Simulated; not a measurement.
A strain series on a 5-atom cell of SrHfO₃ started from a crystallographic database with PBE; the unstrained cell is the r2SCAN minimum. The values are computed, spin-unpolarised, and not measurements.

Input of the unstrained run:
```yaml
crystal:
  lattice:
    - [4.1180615801, 0.0, 0.0]
    - [0.0, 4.1180615801, 0.0]
    - [0.0, 0.0, 4.1180615801]
  atoms:
    - { symbol: Sr, position: [0.5, 0.5, 0.5] }
    - { symbol: Hf, position: [0.0, 0.0, 0.0] }
    - { symbol: O, position: [0.5, 0.0, 0.0] }
    - { symbol: O, position: [0.0, 0.5, 0.0] }
    - { symbol: O, position: [0.0, 0.0, 0.5] }
kpoints:
  mp_grid: { grid: [6, 6, 6] }
  band_path:
    path: [[0.0, 0.0, 0.0], [0.0, 0.5, 0.0], [0.5, 0.5, 0.0], [0.5, 0.5, 0.5]]
    npoints: 1
hamiltonian:
  xc: pbe
scf:
  occupations: { method: fermi_dirac, width: 0.02 }
  n_extra_bands: 5
output:
  forces: true
  stress: true
  eigenvalues: true
```

Its main results, and the levels near the gap at the points of the path (eV from the Fermi energy, bands numbered from 0, names kept under strain):
```
Crystal: 5 atoms, lattice volume = 69.836 Å³
Basis set: ecut = 420 eV, 1357 PW (Γ)
Symmetry: 48 space group operations
Space group: Pm-3m (ITA 221)
k-points: 20 of 216
Free energy (F): -20976.924080 eV
Fermi energy:    12.864516 eV
--- Stress (GPa, compression-positive) ---
        3.921693       0.000000       0.000000
        0.000000       3.921693       0.000000
        0.000000       0.000000       3.921693
  P = ⅓ Tr σ = 3.9217 GPa (39.217 kbar)
```
```tsv
point	band_24	band_25	band_26	band_27	band_28	band_29
Γ	-2.109	-2.109	-2.109	1.903	1.903	1.903
X	-3.517	-2.312	-2.312	2.469	4.598	4.712
M	-3.300	-2.780	-1.986	4.629	4.629	4.829
R	-1.916	-1.916	-1.916	4.314	4.314	4.314
```

Biaxial -5.21 % in x and y, z held. The input changes in these blocks:
```yaml
crystal:
  lattice:
    - [3.9035105718, 0.0, 0.0]
    - [0.0, 3.9035105718, 0.0]
    - [0.0, 0.0, 4.1180615801]
  atoms:
    - { symbol: Sr, position: [0.5, 0.5, 0.5] }
    - { symbol: Hf, position: [0.0, 0.0, 0.0] }
    - { symbol: O, position: [0.5, 0.0, 0.0] }
    - { symbol: O, position: [0.0, 0.5, 0.0] }
    - { symbol: O, position: [0.0, 0.0, 0.5] }
output:
  forces: true
  stress: true
  eigenvalues: true
  write_density: true
  write_potential: true
  elf: true
  volumetric_format: npy
```

```
Crystal: 5 atoms, lattice volume = 62.749 Å³
Basis set: ecut = 420 eV, 1261 PW (Γ)
Symmetry: 16 space group operations
Space group: P4/mmm (ITA 123)
k-points: 40 of 216
Free energy (F): -20976.119437 eV
Fermi energy:    14.611091 eV
--- Stress (GPa, compression-positive) ---
       35.930979       0.000000       0.000000
        0.000000      35.930979       0.000000
        0.000000       0.000000      13.886932
  P = ⅓ Tr σ = 28.5830 GPa (285.830 kbar)
```
```tsv
point	band_24	band_25	band_26	band_27	band_28	band_29
Γ	-2.187	-1.869	-1.869	1.866	1.866	2.174
X	-3.922	-2.386	-2.064	2.625	5.017	5.298
M	-3.384	-2.845	-2.004	5.232	5.320	5.320
R	-2.107	-2.107	-1.945	4.461	4.461	4.806
```

PBE: the gap goes from 3.819 to 3.736 eV (-0.083 eV); it turns from indirect (R → Γ) to direct (Γ).

Isotropic -5.91 % on every length. The input changes in these blocks:
```yaml
crystal:
  lattice:
    - [3.8746841407, 0.0, 0.0]
    - [0.0, 3.8746841407, 0.0]
    - [0.0, 0.0, 3.8746841407]
  atoms:
    - { symbol: Sr, position: [0.5, 0.5, 0.5] }
    - { symbol: Hf, position: [0.0, 0.0, 0.0] }
    - { symbol: O, position: [0.5, 0.0, 0.0] }
    - { symbol: O, position: [0.0, 0.5, 0.0] }
    - { symbol: O, position: [0.0, 0.0, 0.5] }
output:
  forces: true
  stress: true
  eigenvalues: true
  write_density: true
  write_potential: true
  elf: true
  volumetric_format: npy
```

```
Crystal: 5 atoms, lattice volume = 58.171 Å³
Basis set: ecut = 420 eV, 1141 PW (Γ)
Symmetry: 48 space group operations
Space group: Pm-3m (ITA 221)
k-points: 20 of 216
Free energy (F): -20975.176060 eV
Fermi energy:    16.017953 eV
--- Stress (GPa, compression-positive) ---
       51.007319       0.000000       0.000000
        0.000000      51.007319       0.000000
        0.000000       0.000000      51.007319
  P = ⅓ Tr σ = 51.0073 GPa (510.073 kbar)
```
```tsv
point	band_24	band_25	band_26	band_27	band_28	band_29
Γ	-1.901	-1.901	-1.901	1.898	1.898	1.898
X	-4.258	-2.065	-2.065	2.691	5.135	5.239
M	-3.700	-2.362	-2.291	5.514	5.547	5.547
R	-2.195	-2.195	-2.195	4.745	4.745	4.745
```

PBE: the gap goes from 3.819 to 3.799 eV (-0.020 eV); it turns from indirect (R → Γ) to direct (Γ).

Uniaxial -4.95 % along y, other directions held. The input changes in these blocks:
```yaml
crystal:
  lattice:
    - [4.1180615801, 0.0, 0.0]
    - [0.0, 3.9142175319, 0.0]
    - [0.0, 0.0, 4.1180615801]
  atoms:
    - { symbol: Sr, position: [0.5, 0.5, 0.5] }
    - { symbol: Hf, position: [0.0, 0.0, 0.0] }
    - { symbol: O, position: [0.5, 0.0, 0.0] }
    - { symbol: O, position: [0.0, 0.5, 0.0] }
    - { symbol: O, position: [0.0, 0.0, 0.5] }
output:
  forces: true
  stress: true
  eigenvalues: true
  write_density: true
  write_potential: true
  elf: true
  volumetric_format: npy
```

```
Crystal: 5 atoms, lattice volume = 66.379 Å³
Basis set: ecut = 420 eV, 1309 PW (Γ)
Symmetry: 16 space group operations
Space group: P4/mmm (ITA 123)
k-points: 40 of 216
Free energy (F): -20976.604871 eV
Fermi energy:    13.607540 eV
--- Stress (GPa, compression-positive) ---
        8.291800       0.000000       0.000000
        0.000000      27.698740       0.000000
        0.000000       0.000000       8.291800
  P = ⅓ Tr σ = 14.7608 GPa (147.608 kbar)
```
```tsv
point	band_24	band_25	band_26	band_27	band_28	band_29
Γ	-2.076	-2.076	-1.817	1.813	2.107	2.107
X	-3.649	-2.300	-2.300	2.561	5.062	5.317
M	-3.276	-2.734	-1.972	4.750	5.051	5.290
R	-1.988	-1.891	-1.891	4.352	4.560	4.560
```

PBE: the gap goes from 3.819 to 3.630 eV (-0.189 eV); it turns from indirect (R → Γ) to direct (Γ).

No spin-orbit coupling is included; it can move band edges with weight on the heavy atoms by tenths of an eV.

Cost: 4 timed runs behind this (PBE single point; inputs of 5 atoms) took 1.1 to 2.4 s of wall time each, on 4 threads of Arm Neoverse V1. Launch command: `dft run input.yaml --threads 4 --pin off --max-ram 4608MiB --backend cpu --events-out ev --progress --plain --runs-dir out`. The hosts were shared, and the program was a development build.
